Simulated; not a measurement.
Input of a run:

File input.yaml:

```yaml
crystal:
  lattice:
    - [2.798781865, 0.0, 0.0]
    - [-1.3993909325, 2.4238161948, 0.0]
    - [0.0, 0.0, 4.618273]
  atoms:
    - { symbol: Ni, position: [0.0, 0.0, 0.5], spin: 1.0 }
    - { symbol: O, position: [0.3333333333, 0.6666666667, 0.293961] }
    - { symbol: O, position: [0.6666666667, 0.3333333333, 0.706039] }
hamiltonian:
  xc: revpbe
  pseudopotentials: { kind: paw }
magnetization:
  spin_polarized: true
kpoints:
  mp_grid: { grid: [8, 8, 5] }
  band_path:
    path:
      - [[0.0, 0.0, 0.0], [0.5, 0.0, 0.0], [0.3333333333, 0.3333333333, 0.0], [0.0, 0.0, 0.0], [0.0, 0.0, 0.5], [0.5, 0.0, 0.5], [0.3333333333, 0.3333333333, 0.5], [0.0, 0.0, 0.5]]
      - [[0.5, 0.0, 0.5], [0.5, 0.0, 0.0]]
      - [[0.3333333333, 0.3333333333, 0.0], [0.3333333333, 0.3333333333, 0.5]]
    npoints: 14
scf:
  occupations: { method: fermi_dirac, width: 0.05 }
  n_extra_bands: 7
output:
  forces: true
  stress: true
  eigenvalues: true
  fatbands: true
```

Potentials or basis: built-in PAW.

The run is started by

```sh
$ dft run input.yaml --threads 2 --pin off --max-ram 5632MiB --backend cpu --events-out ev --progress --plain --runs-dir out
```

**Question.** Predict the band gap along the path.

**Answer.** 1.14 eV, indirect (least direct gap 1.40 eV).

**Question.** Estimate the largest force.

**Answer.** 0.134 eV/Å.

Stress tensor (GPa, compression positive):
```
7.63 0.00 0.00
0.00 7.63 0.00
0.00 0.00 4.83
```

Caveat: the pressure holds a Pulay correction of +0.8 GPa for the finite cutoff; the PAW data sets come from PBE, with cores solved anew for the run's functional, which leaves a small shift of forces and pressure; the starting moments weren't kept. Expect the measured gap to be larger: semilocal functionals such as revPBE lack the derivative discontinuity.

Cost: the revPBE band structure behind this (3 atoms in its input) took 6.3 s of wall time on 2 threads of Arm Neoverse V1, with a peak memory of 0.32 GiB. The host was shared, and the program was a development build.
